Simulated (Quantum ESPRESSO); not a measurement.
# TaSe2 (R3m) in Quantum ESPRESSO: reference runs

How does TaSe2 come out in PBE? The cell is run as given and disturbed.

Everything below comes from runs of Quantum ESPRESSO 7.5. Logs are shortened: lines on timing, memory, paths and dates and some standing lists are left out, and cuts for length are marked.

**1. Starting point**

The structure is trigonal, space group R3m (No. 160). The conventional cell has a = 3.472 Å, b = 3.472 Å, c = 20.218 Å, α = 90.00°, β = 90.00°, γ = 120.00°. Ta (site symmetry 3m) is surrounded by 6 Se at 2.60 to 2.61 Å. Se (site symmetry 3m) is surrounded by 3 Ta at 2.61 Å. Se (site symmetry 3m) is surrounded by 3 Ta at 2.60 Å.

Measurements of this composition are mostly on another form, of space group No. 194.

**2. Single point, PBE**

pw.in

```
&CONTROL
  calculation = 'scf'
  prefix = 'pwscf'
  outdir = './tmp'
  pseudo_dir = './pseudo'
  tprnfor = .true.
  tstress = .true.
  disk_io = 'low'
/
&SYSTEM
  ibrav = 0
  nat = 3
  ntyp = 2
  ecutwfc = 55
  ecutrho = 440
  nbnd = 19
  occupations = 'smearing'
  smearing = 'fd'
  degauss = 0.00367493
/
&ELECTRONS
  conv_thr = 6d-10
  electron_maxstep = 120
  mixing_beta = 0.5
/
ATOMIC_SPECIES
Ta   180.9479 Ta_pbe_v1.uspp.F.UPF
Se    78.9710 Se_pbe_v1.uspp.F.UPF
CELL_PARAMETERS angstrom
   1.7359040624    1.0022246777    6.7392678700
  -1.7359040624    1.0022246777    6.7392678700
   0.0000000000   -2.0044493554    6.7392678700
ATOMIC_POSITIONS crystal
Ta     0.9999379300    0.9999379300    0.9999379300
Se     0.5841710600    0.5841710600    0.5841710600
Se     0.7488910100    0.7488910100    0.7488910100
K_POINTS automatic
9 9 9 0 0 0
```

pp_density.in

```
&INPUTPP
  prefix = 'pwscf'
  outdir = './tmp'
  filplot = 'density.dat'
  plot_num = 0
/
&PLOT
  nfile = 1
  filepp(1) = 'density.dat'
  iflag = 3
  output_format = 6
  fileout = 'density.cube'
/
```

pp_potential.in

```
&INPUTPP
  prefix = 'pwscf'
  outdir = './tmp'
  filplot = 'potential.dat'
  plot_num = 11
/
&PLOT
  nfile = 1
  filepp(1) = 'potential.dat'
  iflag = 3
  output_format = 6
  fileout = 'potential.cube'
/
```

Potentials or basis: SSSP 1.3 efficiency PBE.

The run is started by

```
$ OMP_NUM_THREADS=1 mpirun -n 2 pw.x -nk 2 -in pw.in > pw.out
$ OMP_NUM_THREADS=1 mpirun -n 1 pp.x -in pp_density.in > pp_density.out
$ OMP_NUM_THREADS=1 mpirun -n 1 pp.x -in pp_potential.in > pp_potential.out
```

pw.out:

```text
This program is part of the open-source Quantum ESPRESSO suite
     for quantum simulation of materials; please cite
         "P. Giannozzi et al., J. Phys.:Condens. Matter 21 395502 (2009);
         "P. Giannozzi et al., J. Phys.:Condens. Matter 29 465901 (2017);
         "P. Giannozzi et al., J. Chem. Phys. 152 154105 (2020);
     in publications or presentations arising from this work. More details at

     Message from routine setup:
     using ibrav=0 with symmetry is DISCOURAGED, use correct ibrav instead

     K-points division:     npool     =       2
     Subspace diagonalization in iterative solution of the eigenvalue problem:
     a serial algorithm will be used

     G-vector sticks info
     --------------------
     sticks:   dense  smooth     PW     G-vecs:    dense   smooth      PW
     Sum        2953    1487    467                73879    26119    4733

     Using Slab Decomposition

     bravais-lattice index     =            0
     lattice parameter (alat)  =      13.2867  a.u.
     unit-cell volume          =     474.7351 (a.u.)^3
     number of atoms/cell      =            3
     number of atomic types    =            2
     number of electrons       =        25.00
     number of Kohn-Sham states=           19
     kinetic-energy cutoff     =      55.0000  Ry
     charge density cutoff     =     440.0000  Ry
     scf convergence threshold =      6.0E-10
     mixing beta               =       0.5000
     number of iterations used =            8  plain     mixing
     Exchange-correlation= SLA  PW   PBE  PBE
                           (   1   4   3   4   0   0   0)

     celldm(1)=  13.286743  celldm(2)=   0.000000  celldm(3)=   0.000000
     celldm(4)=   0.000000  celldm(5)=   0.000000  celldm(6)=   0.000000

     crystal axes: (cart. coord. in units of alat)
               a(1) = (   0.246891   0.142543   0.958502 )
               a(2) = (  -0.246891   0.142543   0.958502 )
               a(3) = (   0.000000  -0.285086   0.958502 )

     reciprocal axes: (cart. coord. in units 2 pi/alat)
               b(1) = (  2.025182  1.169239  0.347765 )
               b(2) = ( -2.025182  1.169239  0.347765 )
               b(3) = (  0.000000 -2.338478  0.347765 )

     PseudoPot. # 1 for Ta read from file:
     Ta_pbe_v1.uspp.F.UPF
     Pseudo is Ultrasoft + core correction, Zval = 13.0
     Generated by new atomic code, or converted to UPF format
     Using radial grid of  921 points,  7 beta functions with:
                l(1) =   0
                l(2) =   0
                l(3) =   1
                l(4) =   1
                l(5) =   2
                l(6) =   2
                l(7) =   3
     Q(r) pseudized with  6 coefficients,  rinner =    1.300   1.300   1.300
                                                       1.300   1.300   1.300
                                                       1.300

     PseudoPot. # 2 for Se read from file:
     Se_pbe_v1.uspp.F.UPF
     Pseudo is Ultrasoft + core correction, Zval =  6.0
     Generated by new atomic code, or converted to UPF format
     Using radial grid of  877 points,  6 beta functions with:
                l(1) =   0
                l(2) =   0
                l(3) =   1
                l(4) =   1
                l(5) =   2
                l(6) =   2
     Q(r) pseudized with  8 coefficients,  rinner =    1.300   1.300   1.300
                                                       1.300   1.300

     atomic species   valence    mass     pseudopotential
     Ta               13.00   180.94790     Ta( 1.00)
     Se                6.00    78.97100     Se( 1.00)

      6 Sym. Ops. (no inversion) found

   Cartesian axes

     site n.     atom                  positions (alat units)
         1        Ta     tau(   1) = (   0.0000000   0.0000000   2.8753276  )
         2        Se     tau(   2) = (   0.0000000   0.0000000   1.6797875  )
         3        Se     tau(   3) = (   0.0000000  -0.0000000   2.1534407  )

     number of k points=    85  Fermi-Dirac smearing, width (Ry)=  0.0037
                       cart. coord. in units 2pi/alat
        k(    1) = (   0.0000000   0.0000000   0.0000000), wk =   0.0027435
        k(    2) = (   0.0000000  -0.2598309   0.0386405), wk =   0.0164609
        k(    3) = (   0.0000000  -0.5196618   0.0772811), wk =   0.0164609
        k(    4) = (   0.0000000  -0.7794927   0.1159216), wk =   0.0164609
        k(    5) = (   0.0000000  -1.0393237   0.1545622), wk =   0.0164609
        k(    6) = (  -0.2250202  -0.1299155   0.0772811), wk =   0.0164609
[... 77 lines left out ...]
        k(   84) = (   0.0000000   0.0000000   0.4636865), wk =   0.0054870
        k(   85) = (   0.0000000   2.0786473   0.1545622), wk =   0.0164609

     Dense  grid:    73879 G-vectors     FFT dimensions: (  90,  90,  90)

     Smooth grid:    26119 G-vectors     FFT dimensions: (  64,  64,  64)

     Initial potential from superposition of free atoms

     starting charge      24.9987, renormalised to      25.0000

     negative rho (up, down):  9.483E-02 0.000E+00
     Starting wfcs are   21 randomized atomic wfcs

     Self-consistent Calculation

     iteration #  1     ecut=    55.00 Ry     beta= 0.50
     Davidson diagonalization with overlap
     ethr =  1.00E-02,  avg # of iterations =  3.9

     Threshold (ethr) on eigenvalues was too large:
     Diagonalizing with lowered threshold

     Davidson diagonalization with overlap
     ethr =  3.14E-04,  avg # of iterations =  2.7

     negative rho (up, down):  9.719E-02 0.000E+00

     total energy              =    -229.25155658 Ry
     estimated scf accuracy    <       0.08223513 Ry

     iteration #  2     ecut=    55.00 Ry     beta= 0.50
     Davidson diagonalization with overlap
     ethr =  3.29E-04,  avg # of iterations =  2.0

     negative rho (up, down):  9.824E-02 0.000E+00

     total energy              =    -229.25614036 Ry
     estimated scf accuracy    <       0.03753776 Ry

     iteration #  3     ecut=    55.00 Ry     beta= 0.50
     Davidson diagonalization with overlap
     ethr =  1.50E-04,  avg # of iterations =  2.7

     negative rho (up, down):  9.906E-02 0.000E+00

     total energy              =    -229.26384429 Ry
     estimated scf accuracy    <       0.03155431 Ry

     iteration #  4     ecut=    55.00 Ry     beta= 0.50
     Davidson diagonalization with overlap
     ethr =  1.26E-04,  avg # of iterations =  1.3

     negative rho (up, down):  1.001E-01 0.000E+00

     total energy              =    -229.26792597 Ry
     estimated scf accuracy    <       0.00064585 Ry

     iteration #  5     ecut=    55.00 Ry     beta= 0.50
     Davidson diagonalization with overlap
     ethr =  2.58E-06,  avg # of iterations =  6.1

     negative rho (up, down):  1.001E-01 0.000E+00

     total energy              =    -229.26801004 Ry
     estimated scf accuracy    <       0.00002394 Ry

     iteration #  6     ecut=    55.00 Ry     beta= 0.50
     Davidson diagonalization with overlap
     ethr =  9.58E-08,  avg # of iterations =  5.1
[... 6 lines left out ...]
     iteration #  7     ecut=    55.00 Ry     beta= 0.50
     Davidson diagonalization with overlap
     ethr =  1.10E-08,  avg # of iterations =  2.4

     negative rho (up, down):  1.002E-01 0.000E+00

     total energy              =    -229.26804232 Ry
     estimated scf accuracy    <       0.00000129 Ry

     iteration #  8     ecut=    55.00 Ry     beta= 0.50
     Davidson diagonalization with overlap
     ethr =  5.17E-09,  avg # of iterations =  2.0

     negative rho (up, down):  1.002E-01 0.000E+00

     total energy              =    -229.26804258 Ry
     estimated scf accuracy    <       0.00000002 Ry

     iteration #  9     ecut=    55.00 Ry     beta= 0.50
     Davidson diagonalization with overlap
     ethr =  6.95E-11,  avg # of iterations =  7.2

     negative rho (up, down):  1.002E-01 0.000E+00

     total energy              =    -229.26804264 Ry
     estimated scf accuracy    <          1.7E-09 Ry

     iteration # 10     ecut=    55.00 Ry     beta= 0.50
     Davidson diagonalization with overlap
     ethr =  6.65E-12,  avg # of iterations =  2.4

     negative rho (up, down):  1.002E-01 0.000E+00

     End of self-consistent calculation

          k = 0.0000 0.0000 0.0000 (  3271 PWs)   bands (ev):

   -59.6992 -26.1555 -26.0949 -26.0949  -5.6291  -4.2317   2.6536   6.4956
     6.4956   7.5260   7.5260   7.9779   8.8936  11.5972  11.5972  11.8215
    11.8215  12.5307  15.8698

          k = 0.0000-0.2598 0.0386 (  3279 PWs)   bands (ev):

   -59.6983 -26.1510 -26.1176 -26.1001  -5.4773  -4.1762   2.8641   5.9509
     6.6310   6.9093   7.2535   8.0628   8.8726  11.2429  11.5413  11.6730
    11.9156  13.4558  16.7197

          k = 0.0000-0.5197 0.0773 (  3282 PWs)   bands (ev):

   -59.6961 -26.1746 -26.1396 -26.1134  -5.0645  -4.0261   3.4096   4.8608
     5.9010   6.7018   6.9726   7.7427   8.5210  10.8870  11.4414  11.9134
    12.5071  14.6367  16.7605

          k = 0.0000-0.7795 0.1159 (  3266 PWs)   bands (ev):

   -59.6936 -26.2385 -26.1285 -26.1266  -4.5272  -3.8362   3.5484   4.3060
     4.9544   6.2129   7.3359   7.3702   8.0528  11.2089  11.3989  12.4581
    12.9480  14.4750  15.6327

          k = 0.0000-1.0393 0.1546 (  3260 PWs)   bands (ev):

   -59.6920 -26.2798 -26.1383 -26.1181  -4.1172  -3.6998   2.9431   4.2671
     4.7187   5.9409   7.1829   7.5422   8.0469  11.5397  11.7116  12.5976
    13.1357  13.4075  15.2047

          k =-0.2250-0.1299 0.0773 (  3280 PWs)   bands (ev):

   -59.6983 -26.1510 -26.1176 -26.1001  -5.4726  -4.1846   2.8882   5.9560
     6.6241   6.8852   7.2661   7.9737   8.9308  11.2601  11.5570  11.6306
    11.9394  13.4838  16.7288

          k =-0.2250-0.3897 0.1159 (  3275 PWs)   bands (ev):

   -59.6968 -26.1554 -26.1431 -26.1114  -5.1854  -4.0875   3.2963   5.1912
     6.2705   6.6308   6.8002   7.8842   8.7257  10.9093  11.4233  11.6342
    12.5099  14.5978  17.2150

          k =-0.2250-0.6496 0.1546 (  3263 PWs)   bands (ev):

   -59.6944 -26.2113 -26.1309 -26.1302  -4.7032  -3.9156   3.8477   4.3101
     5.3278   6.1179   6.8658   7.5784   8.3557  10.8473  11.4818  12.0014
    13.0715  15.2727  16.2749
[... 433 lines left out ...]
          k =-0.2250 1.9487 0.1159 (  3261 PWs)   bands (ev):

   -59.6968 -26.1554 -26.1431 -26.1114  -5.0691  -4.2625   3.9429   5.1698
     5.6646   6.5876   6.7711   7.4303   8.8151  11.2375  11.3169  11.7675
    12.5422  15.0603  16.9166

          k =-0.2250 1.6889 0.1546 (  3259 PWs)   bands (ev):

   -59.6944 -26.2112 -26.1309 -26.1302  -4.6043  -4.0476   4.1432   4.5815
     5.0681   5.9323   6.8045   7.2364   8.3362  11.1620  11.5445  11.8563
    13.1240  15.2465  17.0204

          k = 1.5751 0.9094-0.1932 (  3264 PWs)   bands (ev):

   -59.6961 -26.1746 -26.1396 -26.1134  -4.9390  -4.2095   4.0889   4.8705
     5.4018   6.7490   6.9293   7.0285   8.5911  11.3219  11.4753  11.6985
    12.6476  15.1854  16.7022

          k = 0.0000 0.0000 0.4637 (  3297 PWs)   bands (ev):

   -59.6992 -26.1555 -26.0949 -26.0949  -5.4927  -4.4616   3.3983   6.1598
     6.4778   6.4778   7.5589   7.5589   9.6360  11.6604  11.6604  11.7252
    11.7252  13.1526  15.9385

          k = 0.0000 2.0786 0.1546 (  3281 PWs)   bands (ev):

   -59.6983 -26.1511 -26.1176 -26.1001  -5.3398  -4.3988   3.6210   5.9212
     5.9356   6.6083   7.2899   7.4258   9.3192  11.4224  11.5669  11.6770
    11.9964  13.9514  16.8270

     the Fermi energy is     8.4720 ev

!    total energy              =    -229.26804264 Ry
     estimated scf accuracy    <          9.5E-11 Ry
     smearing contrib. (-TS)   =      -0.00159616 Ry
     internal energy E=F+TS    =    -229.26644648 Ry

     The total energy is F=E-TS. E is the sum of the following terms:
     one-electron contribution =     -75.49544781 Ry
     hartree contribution      =      46.34065198 Ry
     xc contribution           =    -101.67941900 Ry
     ewald contribution        =     -98.43223165 Ry

     convergence has been achieved in  10 iterations

     negative rho (up, down):  1.002E-01 0.000E+00

     Forces acting on atoms (cartesian axes, Ry/au):

     atom    1 type  1   force =     0.00000000    0.00000000   -0.00038562
     atom    2 type  2   force =    -0.00000000   -0.00000000   -0.00492938
     atom    3 type  2   force =    -0.00000000   -0.00000000    0.00531500

     Total force =     0.007259     Total SCF correction =     0.000027

     Computing stress (Cartesian axis) and pressure

     negative rho (up, down):  1.002E-01 0.000E+00
          total   stress  (Ry/bohr**3)                   (kbar)     P=        7.83
   0.00002859   0.00000000   0.00000000            4.21        0.00        0.00
  -0.00000000   0.00002859   0.00000000           -0.00        4.21        0.00
  -0.00000000   0.00000000   0.00010260           -0.00        0.00       15.09

=------------------------------------------------------------------------------=
   JOB DONE.
=------------------------------------------------------------------------------=
```

Run time: 2.5 min. Hardware: 2 MPI ranks of Arm Neoverse V1, shared host; peak memory 0.72 GiB.

Results:

- Free energy: -3119.3506 eV
- Pressure: 0.8 GPa
- Largest force: 0.137 eV/Å
- Band gap on the k mesh: none (metal or under the smearing width)

Forces on the atoms (eV/Å):
```
Ta   0.000  0.000 -0.010
Se   0.000  0.000 -0.127
Se   0.000  0.000  0.137
```

Stress tensor (GPa, compression positive):
```
0.42 0.00 0.00
0.00 0.42 0.00
0.00 0.00 1.51
```

The run has no spin-orbit coupling, so splittings on Ta are missing.

[end of part 1 of 2]
